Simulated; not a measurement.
**A run on Mn3Al that went wrong**

Intended: Mn3Al, PBE, plane waves and PAW. The input:

```yaml
crystal:
  lattice:
    - [0.0, 2.858028, 2.858028]
    - [2.858028, 0.0, 2.858028]
    - [2.858028, 2.858028, 0.0]
  atoms:
    - { symbol: Mn, position: [0.75, 0.75, 0.75], spin: 1.12 }
    - { symbol: Mn, position: [0.25, 0.25, 0.25], spin: 1.12 }
    - { symbol: Mn, position: [0.0, 0.0, 0.0], spin: 0.95 }
    - { symbol: Al, position: [0.5, 0.5, 0.5] }
basis:
  ecutwfc: 420
kpoints:
  mp_grid: { grid: [12, 12, 12] }
hamiltonian:
  xc: pbe
scf:
  occupations: { method: gaussian, width: 0.1 }
  max_iter: 2
output:
  forces: true
  stress: true
  eigenvalues: true
  populations: true
magnetization:
  spin_polarized: true
```

Command:

```bash
dft run input.yaml --threads 1 --pin off --max-ram 2560MiB --backend cpu --events-out ev --progress --plain --runs-dir out
```

From the log (HF is the Harris–Foulkes energy, dr2 the density residual in eV):

```text
Pseudopotential: Mn, paw, valence charge 15, recommended cutoff 420 eV (normal)
Pseudopotential: Al, paw, valence charge 3, recommended cutoff 420 eV (normal)
Crystal: 4 atoms, lattice volume = 46.691 Å³
Basis set: ecut = 420 eV, 941 PW (Γ), exchange–correlation on 60×60×60 points (8 copies of the dense FFT grid, shifted against one another)
Bands: 31, of which v1, the nominal top of the filled ones, is band 24 counted from 1 (23 counted from 0)
Symmetry: 48 space group operations
Space group: Fm-3m (ITA 225), of the structure as read, at distance tolerance 3.6e-5 Å
k-points: 72 of 1728
Initial density: superposition of atomic densities
Starting moments: Σ|m| = 3.19 μB on 3 of 4 sites
SCF iter   1: HF=-12234.756298 eV  Δρ=1.08e-1 (↑1.08e-1 ↓3.62e-2) dr2=5.10e0  dr2_m=1.13e0  M=1.246 μB ∫|m|=1.360 μB
spin=Collinear: Kerker preconditioning applied to the charge; magnetization (m = ρ↑ − ρ↓) channel mixes plain (no charge-response kernel on spin).
SCF iter   2: HF=-12232.270933 eV  Δρ=3.89e-2 (↑3.89e-2 ↓2.19e-2) dr2=6.91e-1  dr2_m=1.99e-1  M=1.760 μB ∫|m|=1.835 μB
Error: did not converge after 2 iterations: dr2 = 6.91e-1 (threshold 1.00e-7), under the density mixer `msr1`, which `scf.mixing.algorithm: auto` chose by the deck's other keys (type `scf.mixing.algorithm: msr1` to keep it); raise `scf.max_iter`, which need not help a stalled SCF …
```

Task: Which fault does the input hold?
A. Two atoms' positions swapped
B. Too few SCF iterations allowed
C. A charge on a gapped cell under fixed occupations
D. A key that the program doesn't know
E. Spin-orbit coupling without non-collinear spin

Result: B. The limit came before the density residual met its threshold. The cure is a higher or no limit.

Mended input, as a difference (which also takes the starting moments of the reference run):

```diff
 crystal:
   atoms:
-    - { symbol: Mn, position: [0.75, 0.75, 0.75], spin: 1.12 }
-    - { symbol: Mn, position: [0.25, 0.25, 0.25], spin: 1.12 }
-    - { symbol: Mn, position: [0.0, 0.0, 0.0], spin: 0.95 }
+    - { symbol: Mn, position: [0.75, 0.75, 0.75], spin: 1.22 }
+    - { symbol: Mn, position: [0.25, 0.25, 0.25], spin: 1.22 }
+    - { symbol: Mn, position: [0.0, 0.0, 0.0], spin: 1.05 }
 scf:
-  max_iter: 2
```

Result of the mended run: a pressure of -0.51 GPa, site moments (μB) Mn +1.02 (×2), Mn +0.87.

The mended run took 9.5 s on 1 thread of AMD EPYC 9R45 96-Core Processor (Zen 5), on a shared host, peak memory 0.54 GiB.